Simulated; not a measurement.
MgMnGe, several self-consistent solutions

```
Mg Mn Ge
1.0
     3.97000    0.00000    0.00000
     0.00000    3.97000    0.00000
     0.00000    0.00000    6.55200
Mg Mn Ge
2 2 2
Direct
  0.50000 0.00000 0.16230
  0.00000 0.50000 0.83770
  0.00000 0.00000 0.50000
  0.50000 0.50000 0.50000
  0.50000 0.00000 0.74830
  0.00000 0.50000 0.25170
```

Method: r2SCAN, PAW datasets, plane waves to 500 eV, 8×8×5 Γ-centred mesh, fermi-dirac occupations of width 0.050 eV. The atoms are fixed and numbered as listed; spin is collinear, without spin-orbit coupling.

Different starts of the self-consistent cycle ended in different solutions. Their moments in μB:

```json
{"state": "A", "Mn3": "3.51", "Mn4": "3.51", "other atoms together": "-0.26", "size of the net moment a cell": "6.98"}
{"state": "B", "Mn3": "0.00", "Mn4": "0.00", "other atoms together": "0.00", "size of the net moment a cell": "0.00"}
{"state": "C", "Mn3": "3.55", "Mn4": "-3.55", "other atoms together": "0.00", "size of the net moment a cell": "0.00"}
```

Site moments are taken in small spheres that don't touch (radius about 0.4 of the atom's shortest bond), so those of the magnetic atoms read low, and they needn't add up to the net moment. State B was run without spin polarisation.

Q: Rank the states by energy at zero smearing.

A: State C (antiparallel, compensated) is lowest; A (parallel moments) lies 50 meV above it, B (without moments) lies 468 meV above it, all counted an atom of the cell.

Q: Which states have a gap on the mesh, and what pressure does each exert on this cell?

A: A: no gap, 1.4 GPa; B: no gap, -11.3 GPa; C: no gap, 1.3 GPa (positive in compression). Moments take up room: without them the pressure is lower, so that state wants a smaller cell.

Q: How much does the cell gain by forming moments?

A: 468 meV an atom of the cell, or 1403 meV for each Mn atom, against state B, which has none. In a metal like this the level decides whether moments form at all, so this is no ordering energy.

The cell is that of a Crystallography Open Database entry, unchanged.

Caveats: only orders that fit this cell and collinear spins were tried, so the true order may need a larger cell or canted moments; atoms and cell are not relaxed, and each state would relax in its own way; r2SCAN overestimates the moments and magnetic energies of itinerant metals, and can make a paramagnetic metal magnetic; the k mesh is coarse, so differences of a few meV are uncertain where a state is a metal; one start a pattern, so a lower state of the same pattern may exist.
